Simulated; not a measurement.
A run of the program is set up as follows.

File input.yaml:

```yaml
crystal:
  lattice:
    - [0.0, 2.861, 2.861]
    - [2.861, 0.0, 2.861]
    - [2.861, 2.861, 0.0]
  atoms:
    - { symbol: Mn, position: [0.75, 0.75, 0.75], spin: 2.0 }
    - { symbol: Mn, position: [0.25, 0.25, 0.25], spin: 2.0 }
    - { symbol: Mn, position: [0.5, 0.5, 0.5], spin: 2.0 }
    - { symbol: Si, position: [0.0, 0.0, 0.0] }
hamiltonian:
  xc: pbe
  pseudopotentials: { kind: paw }
magnetization:
  spin_polarized: true
  initial_magnetization: 6.0
  spin_locking: { lock_magnetization: hard }
kpoints:
  mp_grid: { grid: [7, 7, 7] }
scf:
  occupations: { method: fermi_dirac, width: 0.05 }
  lower_state_search: "off"
output:
  forces: true
  stress: true
  eigenvalues: true
```

Potentials or basis: built-in PAW.

Command:

```bash
$ dft run input.yaml --threads 2 --pin off --max-ram 5632MiB --backend cpu --events-out ev --progress --plain --runs-dir out
```

(1) Estimate the pressure.

Results:

(1) 0.3 GPa.

Caveat: the total moment is fixed, so each spin has its own Fermi level; the thresholds are loose for stress.

Time and hardware: the PBE single point behind this (4 atoms in its input) needed 2.7 s of wall time on 2 threads of Arm Neoverse V1, with a peak memory of 0.33 GiB. The host was shared with other jobs. The program was a development build.
